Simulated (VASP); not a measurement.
Write the native input for VASP 6.6.1 that does the following.

```yaml
Task: single point
Functional: r2SCAN
Potentials_or_basis: VASP PAW PBE potentials, release 64 (Ga_d, Se)
Cutoff: 520 eV
k_mesh: 9 × 9 × 9
Occupations: gaussian, width 0.02 eV
Spin: no spin polarisation
Dipole_correction: no
Further_INCAR_settings: ALGO = Normal; EDIFF = 1e-06; NBANDS = 27
```

Crystal: GaSe.

```
Ga Se
1.0
     1.88709    1.08951    8.70470
    -1.88709    1.08951    8.70470
     0.00000   -2.17902    8.70470
Ga Se
2 2
Direct
  0.95319 0.95319 0.95319
  0.04646 0.04646 0.04646
  0.24233 0.24233 0.24233
  0.42403 0.42403 0.42403
```

Measurements of this composition are mostly on another form, of space group No. 187.

These files were run (other wordings do the same):

POSCAR

```
GaSe
1.0
    1.8870902652      1.0895120726      8.7046986292
   -1.8870902652      1.0895120726      8.7046986292
    0.0000000000     -2.1790241452      8.7046986292
Ga Se
2 2
Direct
    0.9531865600      0.9531865600      0.9531865600
    0.0464604800      0.0464604800      0.0464604800
    0.2423276300      0.2423276300      0.2423276300
    0.4240253300      0.4240253300      0.4240253300
```

INCAR.step1

```
  PREC = Accurate
  ENCUT = 520
  ISMEAR = 0
  SIGMA = 0.02
  LREAL = False
  LASPH = True
  NELM = 100
  NBANDS = 27
  GGA = PE
  ALGO = Normal
  EDIFF = 1E-4
  LWAVE = True
  LCHARG = False
```

INCAR.step2

```
  PREC = Accurate
  ENCUT = 520
  EDIFF = 1E-6
  ISMEAR = 0
  SIGMA = 0.02
  LREAL = False
  LASPH = True
  NELM = 100
  ALGO = Normal
  ISIF = 2
  LWAVE = False
  LCHARG = False
  METAGGA = R2SCAN
  LMIXTAU = True
  NBANDS = 27
  ISTART = 1
```

KPOINTS

```
regular mesh
0
Gamma
  9 9 9
```

Potentials or basis: VASP PAW PBE potentials, release 64 (Ga_d, Se).

Command:

```bash
$ cat potpaw_PBE.64/Ga_d/POTCAR potpaw_PBE.64/Se/POTCAR > POTCAR
$ cp INCAR.step1 INCAR
$ mpirun -np 1 vasp_std > vasp.out
$ cp INCAR.step2 INCAR
$ mpirun -np 1 vasp_std > vasp.out
```

It gave:

```
Pressure               : -0.1 GPa
Largest force          : 0.032 eV/Å
Band gap on the k mesh : 1.84 eV, indirect (least direct gap 1.85 eV)
```

Caveat: the PAW data sets were made with another functional, which shifts forces and pressure a little; an odd mesh through Γ misses points on the zone boundary, where band edges often lie.

Run time: 36 min on 1 thread of Intel(R) Xeon(R) 6975P-C (Granite Rapids), with other jobs on the host, peak memory 0.91 GiB.
